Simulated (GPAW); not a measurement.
Ti3Pt in GPAW: the effect of target pressure

Crystal: Ti3Pt.

```
CELL_PARAMETERS angstrom
5.03000 0.00000 0.00000
0.00000 5.03000 0.00000
0.00000 0.00000 5.03000
ATOMIC_POSITIONS crystal
Pt 0.50000 0.50000 0.50000
Pt 0.00000 0.00000 0.00000
Ti 0.00000 0.50000 0.25000
Ti 0.00000 0.50000 0.75000
Ti 0.50000 0.25000 0.00000
Ti 0.75000 0.00000 0.50000
Ti 0.50000 0.75000 0.00000
Ti 0.25000 0.00000 0.50000
```

Alike in all runs:

```yaml
Program: GPAW 26.7.0
Task: relaxation of cell and atoms
Functional: PBEsol
Potentials_or_basis: PAW data sets generated in the run's folder for this functional
Cutoff: 600 eV
Basis: pw
k_mesh: 4 × 4 × 4
Occupations: fermi-dirac, width 0.05 eV
Spin: no spin polarisation
```

Each run relaxes the cell or the atoms first.

```csv
target pressure,target pressure,relaxed volume (Å³/atom)
0 GPa,-,15.43
2 GPa,2 GPa,15.27
5 GPa,5 GPa,15.03
10 GPa,10 GPa,14.66
20 GPa,20 GPa,?
30 GPa,30 GPa,13.54
```

Problem. What does the run with target pressure 20 GPa give?

Solution. Relaxed volume 14.05 Å³/atom.

Worked out: In Murnaghan's law V^(-B') rises as a straight line in P. The other rows fit best with B' = 3.8, V0 = 15.44 Å³/atom and B0 = 177 GPa, which gives 14.05 Å³/atom at 20 GPa, against the run's 14.05.

Caveats: the real-space grid changes only in steps as the cell moves.

Time and hardware: 6 timed runs behind this (PBEsol cell relaxation; inputs of 8 atoms) took 5.7 to 9.1 min of wall time each (median 7.3 min), on one thread of Arm Neoverse V1. The hosts were shared with other jobs.
